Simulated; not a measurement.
Input and command of a plane-wave DFT calculation:

```yaml
crystal:
  lattice:
    - [13.2, 0.0, 0.0]
    - [0.0, 12.9, 0.0]
    - [0.0, 0.0, 8.8608192402]
  atoms:
    - { symbol: Zr, position: [0.5791104214, 0.5, 0.0] }
    - { symbol: O, position: [0.4208895786, 0.5, 0.5833333333] }
    - { symbol: O, position: [0.6582208427, 0.6402098569, 0.0833333333] }
    - { symbol: O, position: [0.5, 0.3597901431, 0.4166666667] }
    - { symbol: O, position: [0.3417791573, 0.6402098569, 0.75] }
    - { symbol: Zr, position: [0.4208895786, 0.5, 0.3333333333] }
    - { symbol: O, position: [0.5791104214, 0.5, 0.25] }
    - { symbol: O, position: [0.6582208427, 0.3597901431, 0.0833333333] }
    - { symbol: O, position: [0.5, 0.6402098569, 0.4166666667] }
    - { symbol: O, position: [0.3417791573, 0.3597901431, 0.75] }
    - { symbol: Zr, position: [0.3417791573, 0.3597901431, 0.0] }
    - { symbol: Zr, position: [0.6582208427, 0.3597901431, 0.3333333333] }
    - { symbol: Zr, position: [0.5, 0.6402098569, 0.6666666667] }
    - { symbol: O, position: [0.3417791573, 0.6402098569, 0.25] }
    - { symbol: O, position: [0.6582208427, 0.6402098569, 0.5833333333] }
    - { symbol: O, position: [0.5, 0.3597901431, 0.9166666667] }
    - { symbol: O, position: [0.4208895786, 0.5, 0.0833333333] }
    - { symbol: Zr, position: [0.3417791573, 0.6402098569, 0.0] }
    - { symbol: Zr, position: [0.6582208427, 0.6402098569, 0.3333333333] }
    - { symbol: Zr, position: [0.5, 0.3597901431, 0.6666666667] }
    - { symbol: O, position: [0.3417791573, 0.3597901431, 0.25] }
    - { symbol: O, position: [0.6582208427, 0.3597901431, 0.5833333333] }
    - { symbol: O, position: [0.5, 0.6402098569, 0.9166666667] }
    - { symbol: O, position: [0.5791104214, 0.5, 0.75] }
basis:
  ecutwfc: 420
kpoints:
  mp_grid: { grid: [1, 1, 4] }
hamiltonian:
  xc: pbe
scf:
  occupations: { method: gaussian, width: 0.05 }
output:
  forces: true
  stress: true
  eigenvalues: true
  populations: true
  write_density: true
  write_potential: true
  elf: true
  volumetric_format: npy
relax:
  adjacent_minimum: "off"
  f_tol: 0.02
  max_steps: 45
  cell: { fix: [a, b, alpha, beta, gamma], stress_tol: 0.03 }
```

```bash
dft run input.yaml --threads 4 --pin off --max-ram 11264MiB --backend cpu --events-out ev --progress --plain --runs-dir out
```

Processor: AMD EPYC (Zen 3), 4 threads, on a host shared with other jobs.

Question: Estimate time, memory and problem size.

Answer: About 13 min on 4 threads of AMD EPYC (Zen 3) (shared host), peak memory 2.9 GiB. It solves 120 bands at 3 k points (the mesh reduced by symmetry) with about 26797 plane waves (on the last cell), in 156 SCF iterations over 18 ionic steps.
